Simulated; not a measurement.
Single points with PBE, PAW, spin-restricted, at the geometries given.

Problem. Which of them gave these results: gap on the mesh 1.18 eV, pressure -0.1 GPa, largest force 0.08 eV/Å, largest positive Bader charge +0.73 e?
A.
ZrSe2 (420 eV, 8×8×4 mesh on the cell that ran, as a rule the primitive one, cold 0.0158 eV)
```cif
data_structure
_symmetry_space_group_name_H-M 'P-3m1'
_symmetry_Int_Tables_number 164
_cell_length_a 3.7676
_cell_length_b 3.7676
_cell_length_c 6.1425
_cell_angle_alpha 90.000
_cell_angle_beta 90.000
_cell_angle_gamma 120.000
_cell_volume 75.51
loop_
_atom_site_label
_atom_site_type_symbol
_atom_site_symmetry_multiplicity
_atom_site_Wyckoff_symbol
_atom_site_fract_x
_atom_site_fract_y
_atom_site_fract_z
_atom_site_occupancy
Zr1 Zr 1 a 0.00000 0.00000 0.00000 1
Se1 Se 2 d 0.33333 0.66667 0.25000 1
```
B.
K2AgSb (420 eV, 4×4×4 mesh on the cell that ran, as a rule the primitive one, fermi-dirac 0.1 eV)
Space group C222_1 (No. 20). a = 8.415 Å, b = 10.597 Å, c = 6.375 Å, α = 90.00°, β = 90.00°, γ = 90.00°
```
atom  site  symmetry       x       y       z
   K    8c         1  0.8539  0.8283  0.5100
  Ag    4b       .2.  0.0000  0.5023  0.7500
  Sb    4a       2..  0.7370  0.5000  0.5000
```
C.
BaTiO3 (420 eV, 6×6×6 mesh on the cell that ran, as a rule the primitive one, fermi-dirac 0.1 eV)
```cif
data_structure
_symmetry_space_group_name_H-M 'Pm-3m'
_symmetry_Int_Tables_number 221
_cell_length_a 4.0294
_cell_length_b 4.0294
_cell_length_c 4.0294
_cell_angle_alpha 90.000
_cell_angle_beta 90.000
_cell_angle_gamma 90.000
_cell_volume 65.42
loop_
_atom_site_label
_atom_site_type_symbol
_atom_site_symmetry_multiplicity
_atom_site_Wyckoff_symbol
_atom_site_fract_x
_atom_site_fract_y
_atom_site_fract_z
_atom_site_occupancy
Ba1 Ba 1 b 0.50000 0.50000 0.50000 1
Ti1 Ti 1 a 0.00000 0.00000 0.00000 1
O1 O 3 d 0.50000 0.00000 0.00000 1
```

Solution. B. The others gave BaTiO3: gap 1.77 eV, -1.2 GPa; ZrSe2: gap 0.34 eV, 4.0 GPa.

Origins: BaTiO3, a database entry at a rescaled volume; ZrSe2, a database entry at a rescaled volume; K2AgSb, a database entry at a rescaled volume. Caveats for one or more cells: no spin-orbit coupling, which can shift this gap by tenths of an eV.

Timing: 3 timed runs behind this (inputs of 3 to 8 atoms) took 29 s to 2.7 min of wall time each, on one thread (processor not recorded). The program was a development build.
